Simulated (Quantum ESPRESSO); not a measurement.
# HfBe2: zone-centre phonons under several settings

```
Hf Be
1.0
     3.77950    0.00000    0.00000
    -1.88975    3.27314    0.00000
     0.00000    0.00000    3.16996
Hf Be
1 2
Cartesian
  0.0000 0.0000 0.0000
  1.8898 1.0910 1.5850
  0.0000 2.1821 1.5850
```

The cell comes from a database or a generator and needn't be the stable form of this composition.

All runs used Quantum ESPRESSO 7.5; k mesh 8 × 8 × 8; relaxed cell; no spin polarisation.

| level | potentials | cutoff (eV) | occupations | volume (Å³/atom) | lowest optical mode without the field (cm⁻¹) | highest optical mode without the field (cm⁻¹) |
| --- | --- | --- | --- | --- | --- | --- |
| PBEsol | GBRV 1.5 PBEsol | 612 | gaussian, width 0.2 eV | 12.88 | 366 | 615 |
| PBE | JTH 2.0 PBE | 490 | gaussian, width 0.272 eV | ? | ? | ? |

Q: What stands in the row left open?

A: Volume 13.12 Å³/atom; lowest optical mode without the field 363 cm⁻¹; highest optical mode without the field 616 cm⁻¹.

Caveats: the mesh is thin for the phonons of a metal; before the sum rule the acoustic modes lie tens of cm⁻¹ from zero, a sign that the density grid also shifts the optical modes; the cutoff is low for these files, which shifts pressure and relaxed volume (some runs).

For the row left open. Caveat: the mesh is thin for the phonons of a metal; the cutoff is low for these files, which shifts pressure and relaxed volume; before the sum rule the acoustic modes lie tens of cm⁻¹ from zero, a sign that the density grid also shifts the optical modes.

Wall-clock times: PBEsol phonon run, 7.9 min; PBE phonon run, 8.4 min. They ran on one thread of Arm Neoverse V1. Each time covers all that its run computed. The hosts were shared, so the times are rough.
